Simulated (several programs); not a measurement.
A 7-atom cell of RbSrCO3F from a published structure, relaxed with r2SCAN in the unnamed code, was computed with several methods. Space group P-6m2 (No. 187), hexagonal; a = 5.291 Å, c = 4.794 Å in the conventional setting, 16.60 Å³ an atom. Around Rb lie 6 O at 2.98 Å and 3 F at 3.05 Å; around Sr lie 2 F at 2.40 Å and 6 O at 2.66 Å; around C lie 3 O at 1.29 Å; around O lie 1 C at 1.29 Å and 2 Sr at 2.66 Å and 2 Rb at 2.98 Å; around F lie 2 Sr at 2.40 Å and 3 Rb at 3.05 Å. No spin polarisation; the structure comes from an open crystallographic database, the properties from the calculation.

Space group P-6m2 (No. 187). a = 5.291 Å, b = 5.291 Å, c = 4.794 Å, α = 90.00°, β = 90.00°, γ = 120.00°
```json
{"atom": "Rb", "site": "1c", "symmetry": "-6m2", "x": "0.3333", "y": "0.6667", "z": "0.0000"}
{"atom": "Sr", "site": "1f", "symmetry": "-6m2", "x": "0.6667", "y": "0.3333", "z": "0.5000"}
{"atom": "C", "site": "1b", "symmetry": "-6m2", "x": "0.0000", "y": "0.0000", "z": "0.5000"}
{"atom": "O", "site": "3k", "symmetry": "mm2", "x": "0.1407", "y": "0.2813", "z": "0.5000"}
{"atom": "F", "site": "1e", "symmetry": "-6m2", "x": "0.6667", "y": "0.3333", "z": "0.0000"}
```

Gaps and times are for a single point on this cell; volume and bulk modulus come from each method's own relaxation or energy curve at fixed shape, which is too stiff where a cell has free coordinates or axes. Times are rough, from shared hosts (Arm Neoverse V2). A double dagger marks a value from a curve with shape and coordinates held. A star marks a curve whose lowest point is an end point. PM6 (MOPAC), PM7 (MOPAC), GFN1-xTB (tblite), GFN2-xTB (tblite) treat a cluster of cells at its zone centre, which samples few k points: where these miss a band edge, the gap comes out too large for that reason alone. Gaps from k meshes are read at a limited set of points (mesh, symmetry points, PBE's band edges), so each method's own least gap may be somewhat smaller. xTB and the PM methods were fitted mostly to molecules, and can miss a solid's gap by electronvolts. Minimal bases can be far off for gaps. Times of the plane-wave rungs are withheld (a dash), since they come from other jobs, hosts and meshes; the meshes of hybrids and Hartree-Fock don't converge their gaps to the digits shown. G0W0 is at finite bands, cutoff and mesh. d marks a direct gap, i an indirect one (no mark: not told apart), a dash a value that wasn't computed or didn't pass its checks.

```
                            method              kind  gap (eV)  own volume (Å³/atom)  bulk modulus (GPa)  atoms computed  processor time
                       PM7 (MOPAC)    semi-empirical      3.57                16.51‡                101‡         cluster               –
                       PM6 (MOPAC)    semi-empirical     10.28                     –                   –         cluster               –
  light PBE (260 eV, its own mesh)  light plane-wave    4.12 i                     –                   –               7           2.2 s
                 GFN1-xTB (tblite)     tight binding      2.56                     –                   –         cluster               –
                 GFN2-xTB (tblite)     tight binding      2.16               15.04*‡                   –         cluster               –
                               PBE         semilocal    4.25 d                 17.26                 80‡               7               –
                    PBE/SZV (CP2K)       small basis    3.54 d                     –                   –               7               –
                            r2SCAN         semilocal    4.77 d                 16.60                 90‡               7               –
                           PBE+SOC         semilocal    4.25 d                     –                   –               7               –
                   PBE/DZVP (CP2K)       small basis    4.26 d                17.32‡                 81‡               7               –
                              PBE0            hybrid    6.72 d                     –                   –               7               –
G0W0@PBE (120 eV screening cutoff)         many-body      6.51                     –                   –               7               –
                             HSE06            hybrid    5.96 d                     –                   –               7               –
```

Problem. How far from the measured values lie the methods that can be set against them?

Solution.
- Volume, measured 16.65 Å³ an atom: PBE +3.7 %, r2SCAN -0.3 %.
The calculations are for a static lattice; samples hold vibrations, temperature and, in optical gaps, excitons. A measured value is shown where most reports agree with it, and only for the quantities listed. Sources: 16.65 Å³ an atom (293 K; Crystallography Open Database).

Only the rows marked +SOC include spin-orbit coupling.
